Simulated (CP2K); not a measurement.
Runs of CP2K 2026.2 on ScF3. Symmetry: Pm-3m, No. 221, cubic system. Conventional cell: a = 4.012 Å, b = 4.012 Å, c = 4.012 Å, α = 90.00°, β = 90.00°, γ = 90.00°. Sc (site symmetry m-3m) has 6 F at 2.01 Å as nearest neighbours. F (site symmetry 4/mmm) has 2 Sc at 2.01 Å as nearest neighbours. 

```csv
task,level,potentials or basis,smearing,EPS_DEFAULT,NGRIDS,points a segment of the path (NPOINTS),bands added on the path,CUTOFF of the grids,gap on the mesh (eV),pressure (GPa)
band structure,r2SCAN,"POTENTIAL_UZH Sc GTH-SCAN-q11, F GTH-SCAN-q7; TZVP-MOLOPT-SCAN-GTH basis",fermi-dirac 0.05 eV,1.0E-9,4,8,4,1100 Ry,(a),1.2
band structure,LDA,"GTH_POTENTIALS Sc GTH-PADE-q11, F GTH-PADE-q7; TZVP-MOLOPT-PBE-GTH basis",fermi-dirac 0.05 eV,1.0E-10,5,10,6,750 Ry,6.16,-2.9
band structure,LDA,"GTH_POTENTIALS Sc GTH-PADE-q11, F GTH-PADE-q7; TZVP-MOLOPT-PBE-GTH basis",fermi-dirac 0.05 eV,1.0E-9,4,10,2,750 Ry,-,-2.9
band structure,r2SCAN,"POTENTIAL_UZH Sc GTH-SCAN-q11, F GTH-SCAN-q7; TZVP-MOLOPT-SCAN-GTH basis",fermi-dirac 0.05 eV,1.0E-10,4,10,4,1100 Ry,-,1.2
```

Alike in all rows: no spin polarisation; cell as given; k mesh 7 × 7 × 7.

**Question.** Fill in the values left out.

**Answer.** (a) 6.93.

Caveats: the basis of atomic orbitals isn't converged, which shifts pressures, moduli and gaps.

A k mesh can miss the band edges.

Not every run made on this cell is shown here.

Wall time of the runs with 4 atoms in the input: LDA band structure (2 runs), 18 to 28 s each; r2SCAN band structure (2 runs), 50 to 54 s each. They ran on 2 to 4 threads or MPI ranks of AMD EPYC 7R43 (Zen 3) or Arm Neoverse V1. Launch command of the longest: `OMP_NUM_THREADS=1 mpirun -n 4 cp2k.psmp -i scf3_bands.inp -o scf3_bands.out`. This isn't a like-for-like benchmark. The hosts were shared, so the times are rough.
